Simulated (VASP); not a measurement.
# InAs: stacking-fault energies

InAs, F-43m (no. 216), 14 atoms in the cell. PBE, tilted supercell; PAW potentials In_d, As (PBE set).

Layers: 7; Slip plane: (111); Slip vector: 1/6<112>.

## Input

INCAR.step1:
```
PREC = Accurate
ENCUT = 360
EDIFF = 1E-7
ISMEAR = 0
SIGMA = 0.05
ALGO = Normal
LREAL = F
LASPH = T
NELM = 100
LWAVE = F
LCHARG = F
IBRION = 2
NSW = 30
ISIF = 3
EDIFFG = -0.005
KPAR = 4
```

INCAR.step2:
```
PREC = Accurate
ENCUT = 390
EDIFF = 1E-6
ISMEAR = 0
SIGMA = 0.05
ALGO = Normal
LREAL = F
LASPH = T
NELM = 100
LWAVE = F
LCHARG = F
KPAR = 4
NCORE = 1
```

INCAR.step3, as INCAR.step2 but for:
```
+ IBRION = 2
+ NSW = 20
+ EDIFFG = -0.02
```

KPOINTS.step1:
```
k-points
0
Gamma
  7 7 7
```

KPOINTS.step2:
```
Automatic mesh
0
Gamma
  7 7 1
  0 0 0
```

POSCAR.step1:
```
InAs
1.0
    0.0000000000      3.0180000000      3.0180000000
    3.0180000000      0.0000000000      3.0180000000
    3.0180000000      3.0180000000      0.0000000000
In As
1 1
Direct
    0.0000000000      0.0000000000      0.0000000000
    0.2500000000      0.2500000000      0.2500000000
```

POSCAR.step2:
```
InAs
1.0
    3.0895425045     -3.0895425045      0.0000000000
    0.0000000000      3.0895425045     -3.0895425045
   15.4477125223     15.4477125223     12.3581700179
In As
7 7
Direct
    0.5714285710      0.1428571430      0.0178592860
    0.8571428570      0.7142857140      0.1607164290
    0.1428571430      0.2857142860      0.3035735710
    0.4285714290      0.8571428570      0.4464307140
    0.7142857140      0.4285714290      0.5892878570
    0.0000000000      0.0000000000      0.7321450000
    0.2857142860      0.5714285710      0.8750021430
    0.5357142860      0.0714285710      0.1250021430
    0.8214285710      0.6428571430      0.2678592860
    0.1071428570      0.2142857140      0.4107164290
    0.3928571430      0.7857142860      0.5535735710
    0.6785714290      0.3571428570      0.6964307140
    0.9642857140      0.9285714290      0.8392878570
    0.2500000000      0.5000000000      0.9821450000
```

POSCAR.step3:
```
InAs
1.0
    3.0895425045     -3.0895425045      0.0000000000
    0.0000000000      3.0895425045     -3.0895425045
   14.9327887716     15.7051743977     12.6156318932
In As
7 7
Selective dynamics
Direct
    0.5744051190      0.1443454170      0.0178592860  F F T
    0.8839289290      0.7276787500      0.1607164290  F F T
    0.1934527380      0.3110120830      0.3035735710  F F T
    0.5029765480      0.8943454170      0.4464307140  F F T
    0.8125003570      0.4776787500      0.5892878570  F F T
    0.1220241670      0.0610120830      0.7321450000  F F T
    0.4315479760      0.6443454170      0.8750021430  F F T
    0.5565479760      0.0818454170      0.1250021430  F F T
    0.8660717860      0.6651787500      0.2678592860  F F T
    0.1755955950      0.2485120830      0.4107164290  F F T
    0.4851194050      0.8318454170      0.5535735710  F F T
    0.7946432140      0.4151787500      0.6964307140  F F T
    0.1041670240      0.9985120830      0.8392878570  F F T
    0.4136908330      0.5818454170      0.9821450000  F F T
```

POSCAR.step4:
```
InAs
1.0
    3.0895425045     -3.0895425045      0.0000000000
    0.0000000000      3.0895425045     -3.0895425045
   14.4178650209     15.9626362731     12.8730937686
In As
7 7
Selective dynamics
Direct
    0.5773816670      0.1458336900      0.0178592860  F F T
    0.9107150000      0.7410717860      0.1607164290  F F T
    0.2440483330      0.3363098810      0.3035735710  F F T
    0.5773816670      0.9315479760      0.4464307140  F F T
    0.9107150000      0.5267860710      0.5892878570  F F T
    0.2440483330      0.1220241670      0.7321450000  F F T
    0.5773816670      0.7172622620      0.8750021430  F F T
    0.5773816670      0.0922622620      0.1250021430  F F T
    0.9107150000      0.6875003570      0.2678592860  F F T
    0.2440483330      0.2827384520      0.4107164290  F F T
    0.5773816670      0.8779765480      0.5535735710  F F T
    0.9107150000      0.4732146430      0.6964307140  F F T
    0.2440483330      0.0684527380      0.8392878570  F F T
    0.5773816670      0.6636908330      0.9821450000  F F T
```

POSCAR.step5:
```
InAs
1.0
    3.0895425045     -3.0895425045      0.0000000000
    0.0000000000      3.0895425045     -3.0895425045
   13.9029412701     16.2200981485     13.1305556440
In As
7 7
Selective dynamics
Direct
    0.5803582140      0.1473219640      0.0178592860  F F T
    0.9375010710      0.7544648210      0.1607164290  F F T
    0.2946439290      0.3616076790      0.3035735710  F F T
    0.6517867860      0.9687505360      0.4464307140  F F T
    0.0089296430      0.5758933930      0.5892878570  F F T
    0.3660725000      0.1830362500      0.7321450000  F F T
    0.7232153570      0.7901791070      0.8750021430  F F T
    0.5982153570      0.1026791070      0.1250021430  F F T
    0.9553582140      0.7098219640      0.2678592860  F F T
    0.3125010710      0.3169648210      0.4107164290  F F T
    0.6696439290      0.9241076790      0.5535735710  F F T
    0.0267867860      0.5312505360      0.6964307140  F F T
    0.3839296430      0.1383933930      0.8392878570  F F T
    0.7410725000      0.7455362500      0.9821450000  F F T
```

POSCAR.step6:
```
InAs
1.0
    3.0895425045     -3.0895425045      0.0000000000
    0.0000000000      3.0895425045     -3.0895425045
   13.3880175194     16.4775600238     13.3880175194
In As
7 7
Selective dynamics
Direct
    0.5833347620      0.1488102380      0.0178592860  F F T
    0.9642871430      0.7678578570      0.1607164290  F F T
    0.3452395240      0.3869054760      0.3035735710  F F T
    0.7261919050      0.0059530950      0.4464307140  F F T
    0.1071442860      0.6250007140      0.5892878570  F F T
    0.4880966670      0.2440483330      0.7321450000  F F T
    0.8690490480      0.8630959520      0.8750021430  F F T
    0.6190490480      0.1130959520      0.1250021430  F F T
    0.0000014290      0.7321435710      0.2678592860  F F T
    0.3809538100      0.3511911900      0.4107164290  F F T
    0.7619061900      0.9702388100      0.5535735710  F F T
    0.1428585710      0.5892864290      0.6964307140  F F T
    0.5238109520      0.2083340480      0.8392878570  F F T
    0.9047633330      0.8273816670      0.9821450000  F F T
```

Commands (each step's output is kept before the next begins):
```
cat potpaw_PBE.64/In_d/POTCAR potpaw_PBE.64/As/POTCAR > POTCAR
cp INCAR.step1 INCAR
cp KPOINTS.step1 KPOINTS
cp POSCAR.step1 POSCAR
mpirun -np 4 vasp_std > vasp.out
rm WAVECAR CHG
cp INCAR.step2 INCAR
cp KPOINTS.step2 KPOINTS
cp POSCAR.step2 POSCAR
mpirun -np 4 vasp_std > vasp.out
rm WAVECAR CHG
cp INCAR.step3 INCAR
cp POSCAR.step3 POSCAR
mpirun -np 4 vasp_std > vasp.out
rm WAVECAR CHG
cp POSCAR.step4 POSCAR
mpirun -np 4 vasp_std > vasp.out
rm WAVECAR CHG
cp POSCAR.step5 POSCAR
mpirun -np 4 vasp_std > vasp.out
rm WAVECAR CHG
cp POSCAR.step6 POSCAR
mpirun -np 4 vasp_std > vasp.out
```

## Result

- Stable fault (mJ/m²): 34
- Highest of the places run (mJ/m²): 956
- Fault area a cell (Å²): 16.533

Energy along the slip:

| Share of the slip vector | mJ/m² |
|---|---|
| 0.00 | 0 |
| 0.25 | 576 |
| 0.50 | 956 |
| 0.75 | 601 |
| 1.00 | 34 |

Limits: the atoms relax along the third lattice vector alone, which leans a little with the slip; the slip tilts the cell and so moves its k mesh: energies under about 10 mJ/m² aren't resolved.

VASP 6.6.1 took 3331 s on 4 cores (Intel Xeon 6975P-C (Granite Rapids)), a shared host.
